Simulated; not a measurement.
A first try at a convergence test of the plane-wave cutoff of PbSe, space group Pm-3m, using the program, Python API.

Script `pbse_ecut.py`:
```python
import dft as az
from tabulate import tabulate

config = {
    "filling": "Fixed",
    "functional": "r2scan",
}

lattice = az.Lattice.of(
    [3.784322, 0.0, 0.0],
    [0.0, 3.784322, 0.0],
    [0.0, 0.0, 3.784322],
)
sites = [
    ("Pb", [0.0, 0.0, 0.0]),
    ("Se", [0.5, 0.5, 0.5]),
]
cell = az.Crystal(lattice=lattice)
for symbol, position in sites:
    cell = cell.atom(symbol, position)

setup = cell.calculation()
setup = setup.occupations(config["filling"])
setup = setup.kpoints(6).functional(config["functional"])
setup = setup.stress()

rows = []
for value in [250, 300, 350, 400]:
    r = setup.basis(value).run().report
    rows.append((value, r["free_energy_ev"] / len(r["lattice"]["sites"]), r["n_iterations"], sum(r["stress_gpa"][i][i] for i in range(3)) / 3, r["n_pw"]))

print(tabulate(rows, headers=["cutoff (eV)", "F/atom (eV)", "iterations", "P (GPa)", "plane waves"], floatfmt=".4f", tablefmt="simple"))

for row in rows[:-1]:
    shift = 1000 * (row[1] - rows[-1][1])
    print(f"{row[0]}: {shift:+.2f} meV/atom" + ("  (within 5 meV)" if abs(shift) < 5 else ""))
```

Running `python pbse_ecut.py` prints:
```text
DeckWarning: basis.ecutwfc = 250 eV is below the records' recommended 500 eV, and the density's cutoff is lower with it unless basis.ecutrho_ratio is high enough to keep the records' density cutoff: compare with a run at a higher cutoff
RunWarning: iter 1: σ=0 fill of 15 bands saw a band overlap (occupied 9.3240 eV > unoccupied 9.0268 eV) — on an unconverged iterate often a transient of an unconverged empty band; one that stands at [...]
RunWarning: the bands overlap at the fill by count (15 filled at each k-point of a channel): the highest filled level, 9.496915 eV at k-index 10, stands 0.4946 eV over the lowest empty one, 9.002304 [...]
DeckWarning: basis.ecutwfc = 300 eV is below the records' recommended 500 eV, and the density's cutoff is lower with it unless basis.ecutrho_ratio is high enough to keep the records' density cutoff: compare with a run at a higher cutoff
DeckWarning: basis.ecutwfc = 350 eV is below the records' recommended 500 eV, and the density's cutoff is lower with it unless basis.ecutrho_ratio is high enough to keep the records' density cutoff: compare with a run at a higher cutoff
DeckWarning: basis.ecutwfc = 400 eV is below the records' recommended 500 eV, and the density's cutoff is lower with it unless basis.ecutrho_ratio is high enough to keep the records' density cutoff: compare with a run at a higher cutoff
  cutoff (eV)    F/atom (eV)    iterations    P (GPa)    plane waves
-------------  -------------  ------------  ---------  -------------
          250     -8699.3429             7    -0.2354            461
          300     -8699.8525             6    -0.3878            619
          350     -8699.8903             7    -0.3826            799
          400     -8699.8917             7    -0.3844           1021
250: +548.79 meV/atom
300: +39.17 meV/atom
350: +1.41 meV/atom  (within 5 meV)
```
(Warnings from the package without file and line, shortened, repeats left out.)

The script ran to its end, but the result can't be trusted. Why?

The fault: fixed occupations, though the bands overlap at this level of theory. The change:

```diff
--- before
+++ after
@@ -4,3 +4,4 @@
 config = {
-    "filling": "Fixed",
+    "filling": "fermi_dirac",
+    "sigma": 0.05,
     "functional": "r2scan",
@@ -22,3 +23,3 @@
 setup = cell.calculation()
-setup = setup.occupations(config["filling"])
+setup = setup.occupations(config["filling"], width=config["sigma"])
 setup = setup.kpoints(6).functional(config["functional"])
```

The mended script runs so:

```console
$ python pbse_ecut.py
DeckWarning: basis.ecutwfc = 250 eV is below the records' recommended 500 eV, and the density's cutoff is lower with it unless basis.ecutrho_ratio is high enough to keep the records' density cutoff: compare with a run at a higher cutoff
DeckWarning: basis.ecutwfc = 300 eV is below the records' recommended 500 eV, and the density's cutoff is lower with it unless basis.ecutrho_ratio is high enough to keep the records' density cutoff: compare with a run at a higher cutoff
DeckWarning: basis.ecutwfc = 350 eV is below the records' recommended 500 eV, and the density's cutoff is lower with it unless basis.ecutrho_ratio is high enough to keep the records' density cutoff: compare with a run at a higher cutoff
DeckWarning: basis.ecutwfc = 400 eV is below the records' recommended 500 eV, and the density's cutoff is lower with it unless basis.ecutrho_ratio is high enough to keep the records' density cutoff: compare with a run at a higher cutoff
  cutoff (eV)    F/atom (eV)    iterations    P (GPa)    plane waves
-------------  -------------  ------------  ---------  -------------
          250     -8699.3509             7    -0.5800            461
          300     -8699.8611             7    -0.7379            619
          350     -8699.8990             6    -0.7342            799
          400     -8699.9004             6    -0.7365           1021
250: +549.48 meV/atom
300: +39.27 meV/atom
350: +1.41 meV/atom  (within 5 meV)
```
(Warnings from the package without file and line.)

What to keep in mind:
- The mesh is modest for a metal, so energies can be off by several to tens of meV an atom and pressures by half a GPa or more; differences at equal mesh fare better.
- Pressure is positive in compression.
- Spin-orbit coupling, which matters for elements this heavy, is left out.
- This cell is a computed structure, which may not be the phase found in nature.
- Shifts are counted from the last row, which is itself no proven limit.
- Wall time of the script: 8.1 s on 1 thread of Arm Neoverse V2 (shared host), peak memory 0.44 GiB.
